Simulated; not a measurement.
## Al₆Ru: ²⁷Al nuclear quadrupole resonance

Cell: a Materials Project structure (computed, not necessarily an observed phase).

Space group Cmcm (No. 63); a = 7.4595, b = 6.5203, c = 8.9130 Å.

```csv
site,Wyckoff,site symmetry,x,y,z
Al1,8e,2..,0.3190,0.0000,0.0000
Al5,8f,m..,0.5000,0.6428,0.0984
Al9,8g,..m,0.3191,0.2981,0.2500
Ru,4c,m2m,0.5000,0.9650,0.2500
```

One atom of each set is listed; the run and its k-mesh use a cell of 14 atoms with edges of 4.95, 4.95, 8.91 Å.

Level of theory: DFT, r2SCAN, plane waves and PAW, scalar-relativistic, 500 eV cutoff, Γ-centred 7×7×4 k-points, Fermi–Dirac smearing 0.05 eV.

²⁷Al: I = 5/2, Q = 146.6 mb (year-2017 value). Static lattice, zero field.

(1) At which frequencies do the ²⁷Al NQR lines lie?

## Answers

(1) For I = 5/2 and η = 0 the lines are 3|C_Q|/20 and twice that; η pulls their ratio below 2.

```
site  atoms  V_zz (10²¹ V/m²)  C_Q (MHz)     η  line frequencies (MHz)
 Al1      4              2.41       8.55  0.51              1.60, 2.45
 Al5      4             -2.74      -9.72  0.55              1.87, 2.77
 Al9      4             -3.82      -13.5  0.36              2.29, 3.96
```

At Al5 V_zz points along its one bond to Ru (within 2°).

The run finds no gap above 0.1 eV (a metal, or nearly one), so the gradients can move by 10 % or more with the k-mesh. Without spin–orbit coupling (the program notes it for Ru) the gradients can shift by some per cent, and by up to a factor of two, as the program warns. With these PAW files V_zz is typically within 2 to 3 % of all-electron values, but misses above 10 % occur on Al.

Time and hardware: a run of the calculation behind this (14 atoms in its input) took 36 s on one thread of Intel Xeon 6975P-C (Granite Rapids), with a peak memory of 1.2 GiB. The command was `dft run input.yaml --threads 1 --pin off --max-ram 2560MiB --backend cpu --events-out ev --progress --plain --runs-dir out`. The host was shared, and the program was a development build.
